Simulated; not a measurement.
# SiO2 (I-42d): relaxation of cell and atoms with LDA

Aim: the relaxation of cell and atoms of SiO2 with LDA.

All numbers are computed with an electronic-structure code; they aren't measurements. Logs are shortened: lines on timing, memory, paths and dates and some standing lists are left out, and cuts for length are marked.

## (1) Starting point

The structure is tetragonal, space group I-42d (No. 122). The conventional cell has a = 4.955 Å, b = 4.955 Å, c = 7.311 Å, α = 90.00°, β = 90.00°, γ = 90.00°. Around Si (site symmetry -4) lie 4 O at 1.61 Å. O (site symmetry 2) has 2 Si at 1.61 Å as nearest neighbours.

The cell comes from a database or a generator and needn't be the stable form of this composition.

## (2) Relaxation of cell and atoms, LDA

Input file input.yaml:

```yaml
crystal:
  lattice:
    - [-2.4772904627, 2.4772904627, 3.6556712422]
    - [2.4772904627, -2.4772904627, 3.6556712422]
    - [2.4772904627, 2.4772904627, -3.6556712422]
  atoms:
    - { symbol: Si, position: [0.75, 0.25, 0.5] }
    - { symbol: Si, position: [0.0, 0.0, 0.0] }
    - { symbol: O, position: [0.875, 0.02821387, 0.65321387] }
    - { symbol: O, position: [0.77821387, 0.125, 0.15321387] }
    - { symbol: O, position: [0.97178613, 0.625, 0.84678613] }
    - { symbol: O, position: [0.375, 0.22178613, 0.34678613] }
hamiltonian:
  xc: lda
  pseudopotentials: { kind: paw }
kpoints:
  mp_grid: { grid: [8, 8, 8] }
scf:
  occupations: { method: fermi_dirac, width: 0.05 }
output:
  forces: true
  stress: true
  eigenvalues: true
relax:
  f_tol: 0.01
  max_steps: 40
  cell: { stress_tol: 0.05 }
```

Potentials or basis: built-in PAW.

Started as:

```
> dft run input.yaml --threads 2 --pin off --max-ram 5632MiB --backend cpu --events-out ev --progress --plain --runs-dir out
```

Output:

```text
Warning: RAYON_NUM_THREADS=2 ignored (pool sized by the plan → 2); use --threads N
Engine: dft, aarch64-unknown-linux-gnu
Pseudopotentials: kind: paw
Pseudopotential: Si, paw, valence charge 4, recommended cutoff 420 eV (normal), Si.paw
Pseudopotential: O, paw, valence charge 6, recommended cutoff 420 eV (normal), O.paw
Functional definition: SPW92
  exchange = slater_x
  correlation = pw_c
Crystal: 6 atoms, lattice volume = 89.739 Å³
Basis set: ecut = 420 eV, 1769 PW (Γ)
Bands: 22, of which v1, the nominal top of the filled ones, is band 16 counted from 1 (15 counted from 0)
Symmetry: 8 space group operations
Space group: I-42d (ITA 122), of the structure as read, at distance tolerance 4.5e-5 Å
k-points: 59 of 512 (time reversal used)
Non-local potential: Si, projectors of the file, l = 0: 2, l = 1: 2, l = 2: 2
Non-local potential: O, projectors of the file, l = 0: 2, l = 1: 2, l = 2: 1
PAW form: soft (Blöchl's): semilocal exchange-correlation on the pseudo side does not see the compensation charge
PAW frozen core: Si, regenerated for the run's functional, and the local potential with it (the file was generated under x = pbe(κ = 0.804, μ = 0.2195149727645171), c = pbe(β = 0.06672455060314922))
PAW frozen core: O, regenerated for the run's functional, and the local potential with it (the file was generated under x = pbe(κ = 0.804, μ = 0.2195149727645171), c = pbe(β = 0.06672455060314922))
PAW one-centre angular grid: Si, 110 points (default); XC on 64 Gauss nodes
PAW one-centre angular grid: O, 110 points (default); XC on 64 Gauss nodes
Initial density: superposition of atomic densities (neutral atoms: chi_scale 0, normalization atom), corrected by the library's trained network
Initial wavefunctions: pseudopotential atomic-orbital guess
Functional: x = slater, c = lda
SCF iter   1: F=—  HF=-3445.400254 eV  |F-HF|=—  |Δ(HF+E_count)|=         —  Δρ=1.15e-2  dr2=1.07e-1  ethr=1.77e-3  ⟨swp⟩=6.9  Hψ=7766  notcnv=0  defer=2
preconditioner: auto → none  [insulator: Δε(μ)=5.543 eV  Ē_g=16.264 eV  σ=0.050 eV  W_gap=1.00  n_scr=14 (ndim 8)  ℏωp=22.2 eV  f_vac=0.253  D(μ)=0.00/eV (n_scr^D=0)  ε∞_Penn≈2.9]
SCF iter   2: F=—  HF=-3445.374295 eV  |F-HF|=—  |Δ(HF+E_count)|=   2.60e-2  Δρ=5.60e-3  dr2=1.32e-2  ethr=3.34e-4  ⟨swp⟩=2.1  Hψ=2717  notcnv=0  defer=96
SCF iter   3: F=—  HF=-3445.369754 eV  |F-HF|=—  |Δ(HF+E_count)|=   4.54e-3  Δρ=1.36e-3  dr2=6.17e-4  ethr=4.13e-5  ⟨swp⟩=2.0  Hψ=2160  notcnv=0  defer=96
SCF iter   4: F=—  HF=-3445.369511 eV  |F-HF|=—  |Δ(HF+E_count)|=   2.43e-4  Δρ=9.22e-5  dr2=5.72e-6  ethr=1.93e-6  ⟨swp⟩=2.0  Hψ=2146  notcnv=0  defer=96
SCF iter   5: F=—  HF=-3445.369507 eV  |F-HF|=—  |Δ(HF+E_count)|=   3.78e-6  Δρ=2.31e-5  dr2=1.81e-7  ethr=1.79e-8  ⟨swp⟩=2.9  Hψ=2196  notcnv=0  defer=96
SCF iter   6: F=-3445.369507 eV  HF=-3445.369507 eV  |F-HF|=1.86e-9  |Δ(HF+E_count)|=   1.88e-9  Δρ=2.92e-6  dr2=3.49e-9  ethr=3.13e-10  ⟨swp⟩=9.8  Hψ=6051  notcnv=0
SCF 1 converged in 6 iterations: F = -3445.369507 eV  dr2 = 3.49e-9
relax step   1: F+E_penalty+E_count = -3445.36950726 eV  Δ(F+E_penalty+E_count) = +0.000e0 eV  max|allowed force component| = 9.398e-2 eV/Å  Δτ_max = 0.0000 Å  P = -1.525 GPa  Ω = 89.739 Å³  (6 SCF iters, dr2 threshold 1.00e-7 eV, accepted)
Crystal: 6 atoms, lattice volume = 89.324 Å³
Basis set: ecut = 420 eV, 1753 PW (Γ)
Initial density: handed on by an earlier stage of this run
Initial wavefunctions: those handed on with the density
iter 1 solved again at ethr=2.66e-6 eV; its pass at ethr=3.10e-3 eV (dr2=8.53e-4 eV) is discarded
SCF iter   1: F=—  HF=-3445.374397 eV  |F-HF|=—  |Δ(HF+E_count)|=         —  Δρ=9.55e-4  dr2=7.36e-4  ethr=2.66e-6  ⟨swp⟩=1.7  Hψ=6280  notcnv=0
preconditioner: auto → none  [insulator: Δε(μ)=5.734 eV  Ē_g=16.432 eV  σ=0.050 eV  W_gap=1.00  n_scr=14 (ndim 8)  ℏωp=22.2 eV  f_vac=0.241  D(μ)=0.00/eV (n_scr^D=0)  ε∞_Penn≈2.8]
SCF iter   2: F=—  HF=-3445.374172 eV  |F-HF|=—  |Δ(HF+E_count)|=   2.25e-4  Δρ=4.71e-4  dr2=1.02e-4  ethr=2.30e-6  ⟨swp⟩=2.0  Hψ=2160  notcnv=0
SCF iter   3: F=—  HF=-3445.374142 eV  |F-HF|=—  |Δ(HF+E_count)|=   3.05e-5  Δρ=1.25e-4  dr2=8.50e-6  ethr=3.19e-7  ⟨swp⟩=2.0  Hψ=2006  notcnv=0
SCF iter   4: F=-3445.374138 eV  HF=-3445.374138 eV  |F-HF|=6.93e-8  |Δ(HF+E_count)|=   3.32e-6  Δρ=2.35e-5  dr2=2.26e-7  ethr=1.87e-9  ⟨swp⟩=5.0  Hψ=7028  notcnv=0
SCF 2 converged in 4 iterations: F = -3445.374138 eV  dr2 = 2.26e-7
relax step   2: F+E_penalty+E_count = -3445.37413839 eV  Δ(F+E_penalty+E_count) = -4.631e-3 eV  max|allowed force component| = 4.849e-2 eV/Å  Δτ_max = 0.0008 Å  P = -0.802 GPa  Ω = 89.324 Å³  energy of the carried Pulay correction = +1.838e-3 eV  (4 SCF iters, dr2 threshold 6.00e-7 eV, accepted)
Crystal: 6 atoms, lattice volume = 88.862 Å³
Basis set: ecut = 420 eV, 1745 PW (Γ)
iter 1 solved again at ethr=3.39e-6 eV; its pass at ethr=3.10e-3 eV (dr2=1.08e-3 eV) is discarded
SCF iter   1: F=—  HF=-3445.377576 eV  |F-HF|=—  |Δ(HF+E_count)|=         —  Δρ=1.08e-3  dr2=9.37e-4  ethr=3.39e-6  ⟨swp⟩=1.7  Hψ=6260  notcnv=0
[... 15 lines left out ...]
SCF 4 converged in 6 iterations: F = -3445.373551 eV  dr2 = 3.25e-12
relax step   4: F+E_penalty+E_count = -3445.37355068 eV  Δ(F+E_penalty+E_count) = +3.693e-3 eV  max|allowed force component| = 2.918e-3 eV/Å  Δτ_max = 0.0000 Å  P = -0.056 GPa  Ω = 88.862 Å³  stress off target by 5.58e-2 GPa  SCF on the basis re-selected at this cell (its energy is not comparable with the rows above)  (6 SCF iters)
basis re-selected at this cell: Δ(F+E_penalty+E_count) = +3.693e-3 eV, ΔP = -0.069 GPa vs the last step (what re-selecting the basis moved, of the pressure what is left beyond the Pulay correction that the steps carried, after the strain that the cell walked since its last selection, with what the two solves' SCF thresholds leave and, on support functions, any second-order correction that the steps lacked; it is no measure of the basis error at this ecutwfc). This SCF's stress stands 5.58e-2 GPa from its target on what of the cell is left free (relax.cell.stress_tol is 5.00e-2 GPa) and its largest allowed force component is 2.92e-3 eV/Å (relax.f_tol is 1.00e-2 eV/Å): not within both, so this SCF does not close the relaxation
Crystal: 6 atoms, lattice volume = 88.813 Å³
iter 1 solved again at ethr=2.88e-8 eV; its pass at ethr=3.10e-3 eV (dr2=9.22e-6 eV) is discarded
SCF iter   1: F=—  HF=-3445.373787 eV  |F-HF|=—  |Δ(HF+E_count)|=         —  Δρ=1.01e-4  dr2=7.86e-6  ethr=2.88e-8  ⟨swp⟩=3.0  Hψ=7004  notcnv=0
preconditioner: auto → none  [insulator: Δε(μ)=5.750 eV  Ē_g=16.468 eV  σ=0.050 eV  W_gap=1.00  n_scr=14 (ndim 8)  ℏωp=22.3 eV  f_vac=0.241  D(μ)=0.00/eV (n_scr^D=0)  ε∞_Penn≈2.8]
SCF iter   2: F=—  HF=-3445.373784 eV  |F-HF|=—  |Δ(HF+E_count)|=   2.81e-6  Δρ=5.29e-5  dr2=1.12e-6  ethr=2.46e-8  ⟨swp⟩=2.0  Hψ=2150  notcnv=0
SCF iter   3: F=—  HF=-3445.373785 eV  |F-HF|=—  |Δ(HF+E_count)|=   7.12e-7  Δρ=1.79e-5  dr2=1.41e-7  ethr=3.51e-9  ⟨swp⟩=2.0  Hψ=2006  notcnv=0
SCF iter   4: F=-3445.373785 eV  HF=-3445.373785 eV  |F-HF|=1.52e-9  |Δ(HF+E_count)|=   4.07e-8  Δρ=3.69e-6  dr2=5.38e-9  ethr=2.43e-11  ⟨swp⟩=3.2  Hψ=5633  notcnv=0
SCF 5 converged in 4 iterations: F = -3445.373785 eV  dr2 = 5.38e-9
relax step   5: F+E_penalty+E_count = -3445.37378502 eV  Δ(F+E_penalty+E_count) = -2.343e-4 eV  max|allowed force component| = 6.772e-3 eV/Å  Δτ_max = 0.0004 Å  P = +0.008 GPa  Ω = 88.813 Å³  energy of the carried Pulay correction = +2.194e-4 eV  (4 SCF iters, dr2 threshold 7.77e-9 eV, accepted)
iter 1 solved again at ethr=1.75e-7 eV; its pass at ethr=3.10e-3 eV (dr2=5.60e-5 eV) is discarded
SCF iter   1: F=—  HF=-3445.373597 eV  |F-HF|=—  |Δ(HF+E_count)|=         —  Δρ=6.85e-6  dr2=9.41e-9  ethr=1.75e-7  ⟨swp⟩=3.1  Hψ=11431  notcnv=0
eigensolver tolerance schedule: the retry pair's looser diagonalisation over-reported the residual by 5952.07 of it (diagonalisation noise at 0.51 of the residual, at the tolerance the schedule requests for it); recorded, not acted on — ethr = c·dr2/N_el stays at c = 1.0e-1
preconditioner: auto → none  [insulator: Δε(μ)=5.749 eV  Ē_g=16.467 eV  σ=0.050 eV  W_gap=1.00  n_scr=14 (ndim 8)  ℏωp=22.3 eV  f_vac=0.241  D(μ)=0.00/eV (n_scr^D=0)  ε∞_Penn≈2.8]
SCF iter   2: F=—  HF=-3445.373596 eV  |F-HF|=—  |Δ(HF+E_count)|=   1.31e-6  Δρ=3.26e-6  dr2=3.76e-9  ethr=2.94e-11  ⟨swp⟩=3.1  Hψ=2860  notcnv=0
SCF iter   3: F=—  HF=-3445.373596 eV  |F-HF|=—  |Δ(HF+E_count)|=  4.53e-10  Δρ=1.62e-6  dr2=6.10e-10  ethr=1.18e-11  ⟨swp⟩=2.0  Hψ=2002  notcnv=0
SCF iter   4: F=-3445.373596 eV  HF=-3445.373596 eV  |F-HF|=1.46e-11  |Δ(HF+E_count)|=  1.20e-10  Δρ=2.09e-7  dr2=2.00e-11  ethr=1.00e-12  ⟨swp⟩=4.5  Hψ=6345  notcnv=0
SCF 6 converged in 4 iterations: F = -3445.373596 eV  dr2 = 2.00e-11
relax step   6: F+E_penalty+E_count = -3445.37359589 eV  Δ(F+E_penalty+E_count) = +1.891e-4 eV  max|allowed force component| = 6.785e-3 eV/Å  Δτ_max = 0.0000 Å  P = +0.006 GPa  Ω = 88.813 Å³  stress off target by 6.58e-3 GPa  SCF on the basis re-selected at this cell (its energy is not comparable with the rows above)  (4 SCF iters)
basis re-selected at this cell: Δ(F+E_penalty+E_count) = +1.891e-4 eV, ΔP = -0.002 GPa vs the last step (what re-selecting the basis moved, of the pressure what is left beyond the Pulay correction that the steps carried, after the strain that the cell walked since its last selection, with what the two solves' SCF thresholds leave and, on support functions, any second-order correction that the steps lacked; it is no measure of the basis error at this ecutwfc). This SCF's stress stands 6.58e-3 GPa from its target on what of the cell is left free (relax.cell.stress_tol is 5.00e-2 GPa) and its largest allowed force component is 6.78e-3 eV/Å (relax.f_tol is 1.00e-2 eV/Å): within both
SCF converged after 4 iterations
Free energy (F): -3445.373596 eV
Harris-Foulkes:  -3445.373596 eV  (|F-HF|=1.46e-11)
Internal energy: -3445.373596 eV  (E = F + TS)
E sigma→0 (E₀):  -3445.373596 eV
Fermi energy:    3.491555 eV
--- Per-component energies (eV) ---
  E_band       = -195.941882
  E_kinetic    = 801.576717
  E_local      = -2341.208815  (includes V_loc(G=0)·N_el)
  E_nonlocal   = 251.310687
  E_hartree    = 860.714503
  E_xc         = -401.517243
  E_vxc        = -469.856281  (∫ρ·V_xc dr)
  E_paw        = -1566.272774  (= ΣΔE_a)
  E_vpaw       = -159.204023  (= ΣTr[D̂ρ^β])
  E_aug_tail   = 0.010675  (compensation charges beyond the density's cutoff)
  E_ewald      = -1050.543693
  E_core_change = 0.556347  (= ΣΔE_core)
  E_smearing   = -0.000000  (= −TS)
  E_closure    = 0.000000  (closes the sum)
  Σ components = -3445.373596   (vs F -3445.373596, Δ=0.00e0)
--- Forces (eV/Å), atoms counted from 1 ---
  atom   1  Si     0.00000000     0.00000000     0.00000000
  atom   2  Si     0.00000000    -0.00000000    -0.00000000
  atom   3  O     -0.00678451    -0.00000000    -0.00000000
  atom   4  O     -0.00000000    -0.00678451    -0.00000000
  atom   5  O     -0.00000000     0.00678451     0.00000000
  atom   6  O      0.00678451     0.00000000    -0.00000000
  max |Σ_I F_I| component: 8.67e-18 eV/Å
--- Stress (GPa, compression-positive) ---
        0.006580       0.000000       0.000000
        0.000000       0.006580       0.000000
        0.000000       0.000000       0.003864
  P = ⅓ Tr σ = 0.0057 GPa (0.057 kbar)
--- Band table (eV; the first three rows and the last of 59) ---
  k-point 0: bands = ["-18.4831", "-16.3010", "-16.3010", "-16.2376", "-8.7506", "-5.0554", "-5.0554", "-4.7833", "-2.0599", "-1.6286", "-1.1024", "-1.1024", "-1.0453", "-0.1575", "0.5305", "0.5305", "6.2796", "9.1679", "11.0552", "11.0552", "11.1722", "12.2672"]
  k-point 1: bands = ["-18.4171", "-16.4128", "-16.3055", "-16.2464", "-8.5840", "-5.1929", "-4.9746", "-4.6947", "-2.1041", "-1.5730", "-1.2926", "-1.1139", "-1.1044", "-0.1334", "0.4823", "0.4840", "6.6129", "9.3727", "10.5370", "10.8992", "11.7050", "11.9914"]
  k-point 2: bands = ["-18.2243", "-16.7101", "-16.3153", "-16.2697", "-8.1263", "-5.5387", "-4.7606", "-4.5267", "-2.2210", "-1.6727", "-1.4598", "-1.2896", "-1.0848", "-0.1195", "0.3587", "0.3745", "7.4744", "9.8448", "10.2100", "10.6055", "11.7619", "11.9835"]
  k-point 58: bands = ["-17.5261", "-17.5261", "-16.3389", "-16.3389", "-6.5653", "-6.5653", "-4.4531", "-4.4531", "-2.0331", "-2.0331", "-1.6038", "-1.6038", "-0.9674", "-0.9674", "0.2059", "0.2059", "9.2527", "9.2527", "10.6176", "10.6176", "12.1219", "12.1219"]
--- Relaxed structure (4 steps of the walk, 4 accepted, 2 SCFs on fresh bases) ---
  F+E_penalty+E_count = -3445.37359589 eV   max|allowed force component| = 6.785e-3 eV/Å   (the final SCF, on the basis selected at the relaxed cell)
  cell:  # Å, volume = 88.8127 Å³
    - [-2.4687782734538484, 2.4687782734538484, 3.64293171609596]
    - [2.4687782734538484, -2.4687782734538484, 3.64293171609596]
    - [2.4687782734538484, 2.4687782734538484, -3.64293171609596]
  atoms:
    - { symbol: Si, position: [0.7500000000000001, 0.25, 0.5000000000000001] }
    - { symbol: Si, position: [-5.470705740859247e-21, 3.64713716057284e-21, -1.823568580286407e-21] }
    - { symbol: O, position: [0.875, 0.027783119019854738, 0.6527831190198548] }
    - { symbol: O, position: [0.7777831190198548, 0.12499999999999994, 0.1527831190198547] }
    - { symbol: O, position: [0.9722168809801452, 0.625, 0.8472168809801455] }
    - { symbol: O, position: [0.3750000000000001, 0.22221688098014536, 0.34721688098014536] }
```

It took 30 s on 2 threads of Arm Neoverse V2, shared host; peak memory 0.38 GiB.

What came out:

```yaml
Free_energy: -3445.3736 eV
Relaxed_volume: 14.80 Å³/atom
Relaxed_cell: a = 5.046 Å, b = 5.046 Å, c = 5.046 Å, α = 121.42°, β = 121.42°, γ = 87.57°
Space_group_after_relaxing_to_0.05_Å: I-42d (No. 122)
Energy_gained_by_relaxing: 0.7 meV/atom
Ionic_steps: 6
Pressure_after_relaxing: 0.0 GPa
Largest_force_after_relaxing: 0.007 eV/Å
Band_gap_on_the_k_mesh: 5.75 eV, direct
```

Forces in eV/Å, atoms in the order of the input:
```
Si   0.000  0.000  0.000
Si   0.000  0.000  0.000
O   -0.007  0.000  0.000
O    0.000 -0.007  0.000
O    0.000  0.007  0.000
O    0.007  0.000  0.000
```

Step by step:
| step | energy change (eV) | largest force (eV/Å) | volume (Å³) |
| --- | --- | --- | --- |
| 1 | 0.0000 | 0.0940 | 89.74 |
| 2 | -0.0046 | 0.0485 | 89.32 |
| 3 | -0.0077 | 0.0029 | 88.86 |
| 4 | -0.0040 | 0.0029 | 88.86 |
| 5 | -0.0043 | 0.0068 | 88.81 |
| 6 | -0.0041 | 0.0068 | 88.81 |

Final structure:
```cif
data_structure
_symmetry_space_group_name_H-M 'P 1'
_symmetry_Int_Tables_number 1
_cell_length_a 5.0459
_cell_length_b 5.0459
_cell_length_c 5.0459
_cell_angle_alpha 121.415
_cell_angle_beta 121.415
_cell_angle_gamma 87.566
_cell_volume 88.81
loop_
_atom_site_label
_atom_site_type_symbol
_atom_site_fract_x
_atom_site_fract_y
_atom_site_fract_z
_atom_site_occupancy
Si1 Si 0.75000 0.25000 0.50000 1
Si2 Si 0.00000 0.00000 0.00000 1
O1 O 0.87500 0.02778 0.65278 1
O2 O 0.77778 0.12500 0.15278 1
O3 O 0.97222 0.62500 0.84722 1
O4 O 0.37500 0.22222 0.34722 1
```

Caveat: the plane-wave basis is chosen anew once the cell has moved, so the energies of steps on either side of that aren't comparable; the pressure holds a Pulay correction of +0.7 GPa for the finite cutoff; the PAW data sets come from PBE, with cores solved anew for the run's functional, which leaves a small shift of forces and pressure. Expect the measured gap to be larger: semilocal functionals such as LDA lack the derivative discontinuity.
